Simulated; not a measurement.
# BN: C on a B site, part 2 of 2

A defect calculation: C on a B site in BN, supercell of 64 sites, in the charges +1, 0.

DFT PBE+D3(BJ), scalar-relativistic, plane waves, PAW.

## (7) The log goes on: C on a B site (c), charge +0, atoms relaxed at the host's cell

The COD entry's cell or inner coordinates are ideal or old and differ from later refinements, so a difference from it is no clean test against experiment.

The log, continued:

```text
    34      N      5.3384    -0.0003
    35      N      5.3385    -0.0002
    36      N      5.3385    -0.0002
    37      N      5.3383    -0.0005
    38      N      5.3385    -0.0005
    39      N      5.3383    -0.0005
    40      N      5.3385    -0.0005
    41      N      5.3383    -0.0005
    42      N      5.3381    -0.0004
    43      N      5.3384    -0.0003
    44      N      5.3384    -0.0003
    45      N      5.3385    -0.0005
    46      N      5.3384    -0.0003
    47      N      5.3383    -0.0005
    48      N      5.2349     0.0040
    49      N      5.3364    -0.0029
    50      N      5.3387     0.0142
    51      N      5.3363    -0.0006
    52      N      5.3364    -0.0029
    53      N      5.3381     0.0040
    54      N      5.3383     0.0020
    55      N      5.3367    -0.0024
    56      N      5.2349     0.0040
    57      N      5.3387     0.0142
    58      N      5.3383     0.0020
    59      N      5.3379    -0.0002
    60      N      5.2357     0.0062
    61      N      5.3363    -0.0006
    62      N      5.3367    -0.0024
    63      N      5.3390     0.0132
  spilling = 0.007279 (of n_electrons = 257.000000)
```

It took 9.9 min on 4 threads of AMD EPYC (Zen 3), shared host; peak memory 3.2 GiB.

Relaxation path:

```
step  energy from step 1 (eV/cell)  largest force component (eV/Å)
   1                        0.0000                          8.7095
   2                       -1.1482                          3.8712
   3                       -1.5846                          0.1232
   4                       -1.5858                          0.0151
   5                       -1.5858                          0.0151
```

Step 1 is the start. Step 5 solves the same geometry again.

Largest move: C1, 0.16 Å.

Total moment 1.00 μB. The largest moments inside atomic spheres (μB): C1 (0.23).

The maps below use the cell's axes, with the origin moved to put the defect at the centre.

Density in a lattice plane of the grid's cell (edges 8.68 and 9.37 Å, at 0.508 of the third edge), which holds C and B and N.

Values in e/Å³, 12 rows by 12 columns:
```
0.54 0.28 0.22 0.81 0.64 0.34 0.54 0.28 0.22 0.79 0.63 0.33
0.09 0.14 0.09 0.09 0.08 0.04 0.09 0.14 0.09 0.09 0.08 0.04
0.02 0.04 0.04 0.04 0.04 0.02 0.02 0.04 0.04 0.04 0.04 0.02
0.06 0.12 0.12 0.11 0.18 0.13 0.06 0.12 0.12 0.11 0.19 0.12
0.46 1.03 1.22 0.25 0.29 0.94 0.76 1.06 1.15 0.22 0.30 0.64
0.32 1.78 3.64 1.01 0.15 0.72 1.78 2.14 3.61 0.82 0.14 0.55
0.54 0.34 0.68 0.78 0.22 0.29 0.73 0.50 0.69 0.74 0.20 0.29
0.14 0.08 0.04 0.08 0.09 0.09 0.14 0.08 0.04 0.08 0.09 0.09
0.04 0.04 0.02 0.02 0.04 0.04 0.04 0.04 0.02 0.02 0.04 0.04
0.11 0.12 0.12 0.06 0.12 0.19 0.12 0.12 0.13 0.06 0.12 0.19
0.30 0.24 1.13 1.02 0.46 0.65 0.30 0.24 1.14 1.04 0.46 0.64
0.54 0.15 1.07 3.60 1.83 0.32 0.54 0.15 1.07 3.60 1.83 0.32
```
Columns run along the first of these edges and rows up along the second, over one cell in 12 and 12 even steps from the bottom left corner. Atoms in the plane (fractional): C at (0.50, 0.51), B at (1.00, 0.51), B at (0.41, 0.01), B at (0.91, 0.01), N at (0.25, 0.01), N at (0.75, 0.01), N at (0.66, 0.51), N at (0.16, 0.51).

ELF in the same plane.

Values, 12 rows by 12 columns:
```
0.75 0.40 0.22 0.83 0.72 0.36 0.75 0.40 0.22 0.83 0.72 0.36
0.21 0.46 0.23 0.18 0.19 0.04 0.21 0.46 0.22 0.17 0.18 0.04
0.01 0.03 0.03 0.03 0.03 0.01 0.01 0.03 0.02 0.03 0.04 0.01
0.08 0.31 0.26 0.26 0.40 0.21 0.05 0.32 0.27 0.28 0.54 0.30
0.39 0.77 0.83 0.22 0.28 0.74 0.59 0.72 0.84 0.18 0.36 0.71
0.00 0.90 0.10 0.67 0.04 0.36 0.04 0.88 0.11 0.59 0.04 0.31
0.74 0.38 0.70 0.82 0.23 0.34 0.70 0.53 0.64 0.83 0.20 0.42
0.46 0.20 0.04 0.18 0.17 0.22 0.34 0.13 0.03 0.19 0.18 0.24
0.03 0.02 0.01 0.01 0.04 0.04 0.03 0.02 0.01 0.01 0.04 0.04
0.27 0.25 0.32 0.08 0.29 0.55 0.27 0.25 0.33 0.08 0.29 0.55
0.36 0.22 0.84 0.76 0.41 0.72 0.35 0.22 0.84 0.76 0.41 0.72
0.32 0.04 0.65 0.02 0.92 0.00 0.32 0.04 0.65 0.02 0.92 0.00
```
Columns run along the first of these edges and rows up along the second, over one cell in 12 and 12 even steps from the bottom left corner. Atoms in the plane (fractional): C at (0.50, 0.51), B at (1.00, 0.51), B at (0.41, 0.01), B at (0.91, 0.01), N at (0.25, 0.01), N at (0.75, 0.01), N at (0.66, 0.51), N at (0.16, 0.51).

Both are smooth fields of the valence electrons: close to the nuclei they are not physical.

Spin density (up less down) in a lattice plane of the grid's cell (edges 8.68 and 9.37 Å, at 0.508 of the third edge), which holds C and B and N.

Ten even steps from ' ' (-0.04 e/Å³) to '@' (0.39 e/Å³):
```
                                            
                                            
                                            
                                            
                                            
        ....              ......            
        ....    ........  ........          
......          ..::==::..  ........    ....
........        ..::@@%%..  ......        ..
        ..        ..::@@::    ..            
............        ::####::  ........      
  ......              ..::::..  ........    
              ......    ......    ........  
                ....                ....    
                                            
                                            
                                            
                                            
                                            
                                            
```
Columns run along the first of these edges and rows up along the second, over one cell in 22 and 20 even steps from the bottom left corner. Atoms in the plane (fractional): C at (0.50, 0.51), B at (1.00, 0.51), B at (0.41, 0.01), B at (0.91, 0.01), N at (0.25, 0.01), N at (0.75, 0.01), N at (0.66, 0.51), N at (0.16, 0.51).

Maxima of ELF outside the ion cores: 0.93 on the B–N line, 0.7 Å from B; 0.91 on the N–C line, 0.7 Å from N.

## (8) Relaxing the defect, charge +1

The start is the relaxed geometry of the nearest charge, nudged a little.

input.yaml reads:

```yaml
crystal:
  lattice:
    - [0.0, 8.6825123384, 0.0]
    - [-5.0128508358, 4.3412561692, 6.6141239296]
    - [5.0128508358, 4.3412561692, 6.6141239296]
  atoms:
    - { symbol: C, position: [0.0387250867, 0.1304879413, 0.121166097] }
    - { symbol: B, position: [0.0418775307, 0.8764867475, 0.3735902665] }
    - { symbol: B, position: [0.2898894344, 0.0006766176, 0.2494565642] }
    - { symbol: B, position: [0.541228993, 0.1252887392, 0.1247672944] }
    - { symbol: B, position: [0.0414621061, 0.6252553804, 0.6247256552] }
    - { symbol: B, position: [0.2916722296, 0.7504553823, 0.4997381088] }
    - { symbol: B, position: [0.5415935709, 0.8760717032, 0.3739741262] }
    - { symbol: B, position: [0.7925856249, 0.0013550087, 0.2486781838] }
    - { symbol: B, position: [0.0419337734, 0.3740527915, 0.8759052894] }
    - { symbol: B, position: [0.2916904207, 0.500233494, 0.7499054561] }
    - { symbol: B, position: [0.541781252, 0.6252732158, 0.6247391811] }
    - { symbol: B, position: [0.7915207795, 0.7505154918, 0.499446051] }
    - { symbol: B, position: [0.2899278575, 0.2499364043, 0.0001339181] }
    - { symbol: B, position: [0.5416354758, 0.3744535931, 0.87550968] }
    - { symbol: B, position: [0.7915715018, 0.4999211056, 0.7499367921] }
    - { symbol: B, position: [0.7925997792, 0.2491668654, 0.0008151087] }
    - { symbol: B, position: [0.7088875746, 0.2501741232, 0.4990940471] }
    - { symbol: B, position: [0.7084820893, 0.0005074903, 0.7494953091] }
    - { symbol: B, position: [0.9584222298, 0.1255743773, 0.6246222627] }
    - { symbol: B, position: [0.2083582998, 0.2506441644, 0.4996078342] }
    - { symbol: B, position: [0.7085497487, 0.7504479408, -0.0005785107] }
    - { symbol: B, position: [0.9583010749, 0.8757168939, 0.8746983587] }
    - { symbol: B, position: [0.2080560297, 0.0009564843, 0.7499793047] }
    - { symbol: B, position: [0.4584973944, 0.1255732978, 0.6244738366] }
    - { symbol: B, position: [0.7089024869, 0.5001076758, 0.2491270708] }
    - { symbol: B, position: [0.9584875554, 0.6255780986, 0.1244813363] }
    - { symbol: B, position: [0.2080722055, 0.7509838222, -8.02274e-05] }
    - { symbol: B, position: [0.4581173074, 0.8758753783, 0.8748542023] }
    - { symbol: B, position: [0.9587660517, 0.3752278821, 0.3741983741] }
    - { symbol: B, position: [0.2084172243, 0.5005775177, 0.2495534885] }
    - { symbol: B, position: [0.4585440207, 0.6254447237, 0.124495395] }
    - { symbol: B, position: [0.458628245, 0.3753939831, 0.374364707] }
    - { symbol: "N", position: [0.792377367, 0.3749826915, 0.373956873] }
    - { symbol: "N", position: [0.7920026531, 0.1253522004, 0.6243586373] }
    - { symbol: "N", position: [0.0418619376, 0.2504324863, 0.4994648671] }
    - { symbol: "N", position: [0.2916514843, 0.375645495, 0.3746202734] }
    - { symbol: "N", position: [0.7918248212, 0.8754695523, 0.8744494821] }
    - { symbol: "N", position: [0.0414321981, 0.0008849268, 0.7499475327] }
    - { symbol: "N", position: [0.2915903194, 0.1257970741, 0.6247430381] }
    - { symbol: "N", position: [0.5421695914, 0.2502346291, 0.4991253864] }
    - { symbol: "N", position: [0.7920797962, 0.6253038284, 0.124251026] }
    - { symbol: "N", position: [0.0414570207, 0.7509440307, -0.0001598874] }
    - { symbol: "N", position: [0.2912201938, 0.8761391158, 0.8751162552] }
    - { symbol: "N", position: [0.5416028011, 0.000747661, 0.7496666792] }
    - { symbol: "N", position: [0.0419592463, 0.5003918729, 0.2493088844] }
    - { symbol: "N", position: [0.2916654935, 0.6256881325, 0.1246952794] }
    - { symbol: "N", position: [0.5416867248, 0.7506039059, -0.0003585329] }
    - { symbol: "N", position: [0.5421818611, 0.5001358206, 0.2491945277] }
    - { symbol: "N", position: [0.9575587701, 0.005748645, 0.24369141] }
    - { symbol: "N", position: [0.9581039974, 0.7512559196, 0.4987677802] }
    - { symbol: "N", position: [0.2081214913, 0.8753432076, 0.3748800444] }
    - { symbol: "N", position: [0.4568795567, 0.0010254699, 0.249011559] }
    - { symbol: "N", position: [0.9581972774, 0.4991992251, 0.7506348739] }
    - { symbol: "N", position: [0.2082522065, 0.6253285883, 0.6248075976] }
    - { symbol: "N", position: [0.4586724774, 0.7506460723, 0.4994451332] }
    - { symbol: "N", position: [0.7091766735, 0.8762068461, 0.3738249697] }
    - { symbol: "N", position: [0.9635496193, 0.2466468261, 0.0030068489] }
    - { symbol: "N", position: [0.2081740819, 0.3753452271, 0.8747670562] }
    - { symbol: "N", position: [0.4586912622, 0.499949718, 0.7501010757] }
    - { symbol: "N", position: [0.7085102541, 0.6252181921, 0.6246895817] }
    - { symbol: "N", position: [0.2058239853, 0.126352845, 0.1244431946] }
    - { symbol: "N", position: [0.4569190597, 0.249500191, 0.0004647196] }
    - { symbol: "N", position: [0.7092455102, 0.3742812385, 0.875613023] }
    - { symbol: "N", position: [0.7079298076, 0.1253006666, 0.1247793013] }
  host:
    lattice:
      - [2.5064254179, 0.0, 0.0]
      - [-1.253212709, 2.1706280846, 0.0]
      - [0.0, 0.0, 6.6141239296]
    atoms:
      - { symbol: B, position: [0.3333333333, 0.6666666667, 0.25] }
      - { symbol: B, position: [0.6666666667, 0.3333333333, 0.75] }
      - { symbol: "N", position: [0.3333333333, 0.6666666667, 0.75] }
      - { symbol: "N", position: [0.6666666667, 0.3333333333, 0.25] }
total_charge: 1
basis:
  ecutwfc: 420
  xc_grid: 2
kpoints:
  mp_grid: { grid: [2, 2, 2], shift: [0.0, 0.0, 0.0] }
hamiltonian:
  xc: pbe
  dispersion: d3bj
scf:
  occupations: { method: gaussian, width: 0.01 }
output:
  forces: true
  stress: false
  eigenvalues: true
  charged_corrections:
    defect_position: [0.04166667, 0.125, 0.125]
    epsilon: [[6.5653, 0.0, 0.0], [0.0, 6.5653, 0.0], [0.0, 0.0, 3.1722]]
  write_density: true
  write_potential: true
  elf: true
  volumetric_format: npy
relax:
  adjacent_minimum: "off"
  f_tol: 0.025
  max_steps: 60
```

The run is started by

```
$ dft run input.yaml --threads 4 --pin off --max-ram 10240MiB --backend cpu --events-out ev --progress --plain --runs-dir out
```

The log of the run, cut to the lines that bear on the results:

```text
Warning: RAYON_NUM_THREADS=4 ignored (pool sized by the plan → 4); use --threads N
[...]
Pseudopotentials: kind: paw
Pseudopotential: C, paw, valence charge 4, recommended cutoff 420 eV (normal), C.paw
Pseudopotential: B, paw, valence charge 3, recommended cutoff 420 eV (normal), B.paw
Pseudopotential: N, paw, valence charge 5, recommended cutoff 420 eV (normal), N.paw
Functional definition: PBE
[...]
Crystal: 64 atoms, lattice volume = 575.748 Å³
Basis set: ecut = 420 eV, 11305 PW (Γ), exchange–correlation on 120×128×128 points (8 copies of the dense FFT grid, shifted against one another)
Bands: 192, of which v1, the nominal top of the filled ones, is band 128 counted from 1 (127 counted from 0)
Symmetry: 1 space group operations
Space group: P1 (ITA 1), of the structure as read, at distance tolerance 8.3e-5 Å
k-points: 8
[...]
SCF iter   1: F=—  HF=-17464.496482 eV  |F-HF|=—  |Δ(HF+E_count)|=         —  Δρ=5.37e-3  dr2=2.88e-1  ethr=1.77e-3  ⟨swp⟩=6.2  Hψ=6935  notcnv=0  defer=229
[...]
relax step   1: F+E_penalty+E_count = -17464.41850377 eV  Δ(F+E_penalty+E_count) = +0.000e0 eV  max|allowed force component| = 3.530e0 eV/Å  Δτ_max = 0.0000 Å  (6 SCF iters, dr2 threshold 1.56e-5 eV, accepted)
[...]
relax step   3: F+E_penalty+E_count = -17464.74155503 eV  Δ(F+E_penalty+E_count) = -7.737e-2 eV  max|allowed force component| = 2.498e-1 eV/Å  Δτ_max = 0.0344 Å  (5 SCF iters, dr2 threshold 1.00e-4 eV, accepted)
[...]
relax step   4: F+E_penalty+E_count = -17464.74912230 eV  Δ(F+E_penalty+E_count) = -7.567e-3 eV  max|allowed force component| = 1.469e-2 eV/Å  Δτ_max = 0.0156 Å  (5 SCF iters, dr2 threshold 3.90e-6 eV, accepted)
[...]
SCF iter   1: F=—  HF=-17464.749140 eV  |F-HF|=—  |Δ(HF+E_count)|=         —  Δρ=1.43e-5  dr2=1.68e-6  ethr=6.55e-10  ⟨swp⟩=1.0  Hψ=3600  notcnv=0
[...]
```

## (9) More of the same log: C on a B site (c), charge +1, atoms relaxed at the host's cell

The log, continued, cut to the lines that bear on the results:

```text
SCF iter   2: F=—  HF=-17464.749122 eV  |F-HF|=—  |Δ(HF+E_count)|=   1.76e-5  Δρ=7.59e-6  dr2=5.58e-7  ethr=6.55e-10  ⟨swp⟩=2.0  Hψ=2046  notcnv=0
[...]
SCF iter   4: F=-17464.749123 eV  HF=-17464.749123 eV  |F-HF|=2.56e-9  |Δ(HF+E_count)|=   8.86e-8  Δρ=6.52e-7  dr2=1.96e-9  ethr=3.91e-11  ⟨swp⟩=9.0  Hψ=9356  notcnv=0
[...]
relax step   5: F+E_penalty+E_count = -17464.74912289 eV  Δ(F+E_penalty+E_count) = -5.936e-7 eV  max|allowed force component| = 1.486e-2 eV/Å  Δτ_max = 0.0000 Å  (4 SCF iters, accepted)
SCF converged after 4 iterations
Free energy (F): -17464.749123 eV
[...]
E sigma→0 (E₀):  -17464.749123 eV
Fermi energy:    6.370193 eV
[...]
--- Forces (eV/Å), atoms counted from 1 ---
  atom   1  C      0.00265191    -0.00126883     0.00028673
  atom   2  B     -0.01485846    -0.00382895    -0.00099744
  atom   3  B     -0.00610081    -0.01003859     0.00133226
  atom   4  B      0.00166818     0.00467972     0.00107269
  atom   5  B      0.00147391     0.00199047     0.00142726
  atom   6  B     -0.00462839    -0.00380832     0.00053939
  atom   7  B      0.00470234    -0.00137628     0.00109692
  atom   8  B      0.00076207     0.00899295     0.00058344
[...]
--- Charged-cell corrections in eV (Makov–Payne, q = +1.000 e, ε = [6.565, 6.565, 3.172]) ---
  F (periodic)     = -17464.749123  (uncorrected; the corrections below are reported, never added to it)
[...]
  F Makov-Payne    = -17464.270024  (F + E_corr1; no measured alignment; for a localised charge, not one spread in a band: unchecked)
  no potential alignment in this run, which stands beside a crystal: run the host's input off dft write-host-input, and read the two finished runs by dft place-levels (neither reads a slab, a wire or a sheet, whose cell leaves a vacuum)
--- Band table (eV; the first three rows and the last of 8) ---
[...]
```

## (10) The output, continued: C on a B site (c), charge +1, atoms relaxed at the host's cell

The log, continued, cut to the lines that bear on the results:

```text
[...]
--- Relaxed structure (5 steps of the walk, 5 accepted, 0 SCFs on fresh bases) ---
  F+E_penalty+E_count = -17464.74912289 eV   max|allowed force component| = 1.486e-2 eV/Å
  atoms:
    - { symbol: C, position: [0.040766494632706374, 0.12552902908630761, 0.12452937792258516] }
    - { symbol: B, position: [0.04329992253216042, 0.8756984756567855, 0.3743059041724178] }
    - { symbol: B, position: [0.2891967792775643, -0.0008923218275562056, 0.250882581644352] }
    - { symbol: B, position: [0.538855807461083, 0.12545293416478046, 0.12445304478356066] }
    - { symbol: B, position: [0.041979399055177, 0.6254740434823635, 0.6244882011543201] }
    - { symbol: B, position: [0.2926101456348409, 0.7498014524252304, 0.5002820804552873] }
    - { symbol: B, position: [0.541188522749579, 0.876177780130963, 0.373748303493736] }
[...]
    - { symbol: N, position: [0.2084423704031697, 0.6255447352235539, 0.6245676465497505] }
    - { symbol: N, position: [0.458921570375738, 0.7508563529482081, 0.4992109501296714] }
    - { symbol: N, position: [0.7093414626946052, 0.8770483564974365, 0.37280559577342576] }
    - { symbol: N, position: [0.9616835995607661, 0.244266937453809, 0.005815084553544028] }
    - { symbol: N, position: [0.20792993312647357, 0.37568720914111337, 0.8744028164230433] }
    - { symbol: N, position: [0.45890212238384176, 0.500210272086801, 0.7498696819221923] }
    - { symbol: N, position: [0.7092030630540671, 0.6254934887351555, 0.6245006860945925] }
    - { symbol: N, position: [0.19908871738676545, 0.12551616987417674, 0.12452864717799762] }
    - { symbol: N, position: [0.45529351556966335, 0.24975492913191072, 0.0001945293456269842] }
    - { symbol: N, position: [0.7093218757241934, 0.3738413974001766, 0.8760896752799967] }
    - { symbol: N, position: [0.7066094358890191, 0.12546729688306368, 0.12448613611346454] }
```

Run time: 4.1 min. Hardware: 4 threads of AMD EPYC (Zen 3), shared host; peak memory 2.8 GiB.

The steps of the relaxation:

```
step  energy from step 1 (eV/cell)  largest force component (eV/Å)
   1                        0.0000                          3.5304
   2                       -0.2457                          1.8994
   3                       -0.3231                          0.2498
   4                       -0.3306                          0.0147
   5                       -0.3306                          0.0149
```

Step 1 is the start. Step 5 solves the same geometry again.

The atom that moved most is N61, by 0.06 Å.

For the maps the cell is shifted so that the defect's site lies at its middle.

Density in a lattice plane of the grid's cell (edges 8.68 and 9.37 Å, at 0.508 of the third edge), which holds C and B and N.

Ten even steps from '0' (0.02 e/Å³) to '9' (3.77 e/Å³):
```
1000146421110001464211
1100001100011000011000
0000000000000000000000
0000000000000000000000
0000000000000000000000
0000000000000000000000
0000000000000000000000
0112100011111221000111
1258620002433585100011
0259951001445699300011
1113641000233246410001
1000111000111001100000
0000000000000000000000
0000000000000000000000
0000000000000000000000
0000000000000000000000
0000000000000000000000
0001221011100012210111
0001585211100015852111
1000499630110004996301
```
Columns run along the first of these edges and rows up along the second, over one cell in 22 and 20 even steps from the bottom left corner. Atoms in the plane (fractional): C at (0.50, 0.51), B at (0.99, 0.51), B at (0.41, 0.01), B at (0.91, 0.01), N at (0.25, 0.01), N at (0.75, 0.01), N at (0.65, 0.51), N at (0.16, 0.51).

ELF in the same plane.

Ten even steps from ' ' (0.00) to '@' (0.91):
```
##==....**%%##%%%%----##==....**%%##%%%%----
####++::::##%%##++--==####==::::**%%##++--==
--**++==::::====::  ..--**++==::::==--::  ..
  ..::::..              ..::....            
                                            
    ....  ..::--::              ..::--::    
..--++++--::--++**==....--++++::::==****++..
==**%%@@%%--..--**%%**==**%%@@##::::==##%%==
::@@%%++%%##..  ::##++==@@##++%%**....--**::
  **@@--..##==    --==  ##@@..::##--  ..--..
++::%%%%##%%##::..--####++%%%%##@@**....==##
%%++::==##%%%%==::--**##**--==##%%##::::==**
**++..  ..--==--..::==++==..  ..----::..--++
....                ......                ..
                                            
..  ....      ..----::........      ..----::
--::--**++--..::++##++--::--**++--..::++##++
--..--%%@@%%**==++%%##==..--%%@@%%**==++%%##
--  ..##%%++%%@@::::++--  ..##%%++%%@@::::++
--..  --##::::@@%%    --..  --##::::@@%%    
```
Columns run along the first of these edges and rows up along the second, over one cell in 22 and 20 even steps from the bottom left corner. Atoms in the plane (fractional): C at (0.50, 0.51), B at (0.99, 0.51), B at (0.41, 0.01), B at (0.91, 0.01), N at (0.25, 0.01), N at (0.75, 0.01), N at (0.65, 0.51), N at (0.16, 0.51).

Both are smooth fields of the valence electrons: close to the nuclei they are not physical.

The highest ELF values outside the cores: 0.93 on the B–N line, 0.7 Å from B; 0.90 on the N–C line, 0.7 Å from N.

## (11) Formation energy and levels

| charge | E(defect cell) - E(host) (eV) | image and alignment correction (eV) | over the neutral state, Fermi level at the valence top (eV) | formation energy (eV) | moment over the host's (μB) | largest move (Å) | neighbours |
| --- | --- | --- | --- | --- | --- | --- | --- |
| +1 | -98.800 | 0.465 | -2.721 | 1.45 | 0.00 | 0.08 | 2 N at 1.37 Å, 1 N at 1.38 Å |
| 0 | -90.795 | 0.000 | 0.000 | 4.17 | 1.00 | 0.05 | 3 N at 1.41 Å |

Atoms are taken from and returned to the elements' standard states: B -156.122 eV, C -251.085 eV an atom at this level. Charged cells are corrected for image charges with the static dielectric tensor and aligned with the host's potential at far atoms (dft place-levels); the valence top of the host lies at 4.818 eV on the runs' scale, and no band-filling term is added.

```csv
Fermi level (eV),charge +1,charge 0
0.00,1.45,4.17
1.06,2.50,4.17
2.11,3.56,4.17
3.17,4.62,4.17
4.22,5.67,4.17
```

## (12) Summary of results

The summary covers parts 1 to 2.

```
                                                  quantity          value
                                 formation energy, neutral        4.17 eV
                                           moment, neutral        1.00 μB
nearest atoms after relaxation, one image of each, neutral  3 N at 1.41 Å
                        level (+1/0) above the valence top        2.72 eV
```

What this shows: Forming the neutral defect takes 4.17 eV with the elements as reservoirs. The neutral defect changes the cell's moment by 1.00 μB. Among the charges computed the stable one is +1 at the valence top, changing to 0 at 2.72 eV, in a gap of 4.22 eV. Levels are placed in the host's Kohn-Sham gap, which is usually too small at this level and squeezes them. With 64 host sites the defect feels its images, so energies are good to tenths of an eV at best. Other minima may exist.
